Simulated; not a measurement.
# Li3BiP2O8: gradients before and after relaxing the atoms

Start: a computed structure from the Materials Project (it need not be an observed phase), taken as it stands.

```cif
data_Li3BiP2O8
_symmetry_space_group_name_H-M 'C2/m'
_symmetry_Int_Tables_number 12
_cell_length_a 8.6889
_cell_length_b 5.7416
_cell_length_c 6.3810
_cell_angle_alpha 90.000
_cell_angle_beta 92.159
_cell_angle_gamma 90.000
loop_
_atom_site_label
_atom_site_type_symbol
_atom_site_symmetry_multiplicity
_atom_site_Wyckoff_symbol
_atom_site_fract_x
_atom_site_fract_y
_atom_site_fract_z
Li1 Li 4 i 0.6593 0.0000 0.7952
Li2 Li 2 a 0.0000 0.0000 0.0000
Bi Bi 2 c 0.0000 0.0000 0.5000
P P 4 i 0.6437 0.0000 0.2552
O7 O 4 i 0.2362 0.0000 0.9130
O8 O 4 i 0.2771 0.0000 0.5184
O9 O 8 j 0.5322 0.7841 0.2334
```

One atom of each set is listed; the run and its k-mesh use a cell of 14 atoms with edges of 5.21, 5.21, 6.38 Å.

All values are calculated (DFT, PBE, plane waves and PAW, scalar-relativistic, 420 eV cutoff, Γ-centred 4×4×3 k-points, Fermi–Dirac smearing 0.02 eV), not measured.

The largest force at the start is 0.72 eV/Å. Relaxing the ions at fixed cell moves them by 0.032 Å at most (atom 1, Li) and 0.019 Å rms.

```json
{"site": "Li1", "moved (Å)": "0.032", "first shell before": "4 O at 2.04–2.10 Å", "first shell after": "4 O at 2.01–2.11 Å", "V_zz before (10²¹ V/m²)": "-0.18", "η before": "0.20"}
{"site": "Li2", "moved (Å)": "0.000", "first shell before": "6 O at 2.15–2.22 Å", "first shell after": "6 O at 2.15–2.22 Å", "V_zz before (10²¹ V/m²)": "0.16", "η before": "0.10"}
{"site": "Bi", "moved (Å)": "0.000", "first shell before": "6 O at 2.38–2.41 Å", "first shell after": "6 O at 2.37–2.40 Å", "V_zz before (10²¹ V/m²)": "13.69", "η before": "0.39"}
{"site": "P", "moved (Å)": "0.026", "first shell before": "4 O at 1.53–1.58 Å", "first shell after": "4 O at 1.53–1.58 Å", "V_zz before (10²¹ V/m²)": "-2.24", "η before": "0.00"}
{"site": "O7", "moved (Å)": "0.005", "first shell before": "1 P at 1.53 Å, 2 Li at 2.04–2.15 Å", "first shell after": "1 P at 1.53 Å, 2 Li at 2.01–2.15 Å", "V_zz before (10²¹ V/m²)": "8.57", "η before": "0.29"}
{"site": "O8", "moved (Å)": "0.012", "first shell before": "1 P at 1.58 Å, 1 Li at 2.10 Å; also 1 Bi at 2.41 Å", "first shell after": "1 P at 1.56 Å, 1 Li at 2.11 Å; also 1 Bi at 2.40 Å", "V_zz before (10²¹ V/m²)": "9.21", "η before": "0.60"}
{"site": "O9", "moved (Å)": "0.017", "first shell before": "1 P at 1.58 Å, 2 Li at 2.08–2.22 Å; also 1 Bi at 2.38 Å", "first shell after": "1 P at 1.58 Å, 2 Li at 2.10–2.22 Å; also 1 Bi at 2.37 Å", "V_zz before (10²¹ V/m²)": "8.96", "η before": "0.27"}
```

Task: What are V_zz and η after the relaxation?

Result: 

```json
{"site": "Li1", "V_zz after": "-0.20", "η after": "0.16", "change of V_zz": "-0.02"}
{"site": "Li2", "V_zz after": "0.16", "η after": "0.08", "change of V_zz": "0.00"}
{"site": "Bi", "V_zz after": "14.81", "η after": "0.19", "change of V_zz": "+1.12"}
{"site": "P", "V_zz after": "-2.11", "η after": "0.21", "change of V_zz": "+0.13"}
{"site": "O7", "V_zz after": "8.59", "η after": "0.29", "change of V_zz": "+0.02"}
{"site": "O8", "V_zz after": "8.91", "η after": "0.62", "change of V_zz": "-0.30"}
{"site": "O9", "V_zz after": "8.97", "η after": "0.27", "change of V_zz": "+0.01"}
```

The largest change of V_zz is on Bi, from 13.69 to 14.81. In per cent, |V_zz| changes by +8 on Bi, -6 on P, -3 to 0 on O (all sites that start above 0.5). Where |V_zz| stays above 0.1, η moves most on P, from 0.00 to 0.21.

Spin–orbit coupling is left out, which by the program's warning shifts gradients at and beside heavy atoms such as Bi by some per cent, and by up to a factor of two. With these PAW files V_zz is typically within 2 to 3 % of all-electron values, but misses above 10 % occur on Li.

Cost: of two timed runs behind this (inputs of 14 atoms), the shorter needed 14 s of wall time and the longer 34 s, on one thread of Arm Neoverse V2. Launch command: `dft run input.yaml --threads 1 --pin off --max-ram 2560MiB --backend cpu --events-out ev --progress --plain --runs-dir out`. The hosts were shared, so the times are rough. The program was a development build.
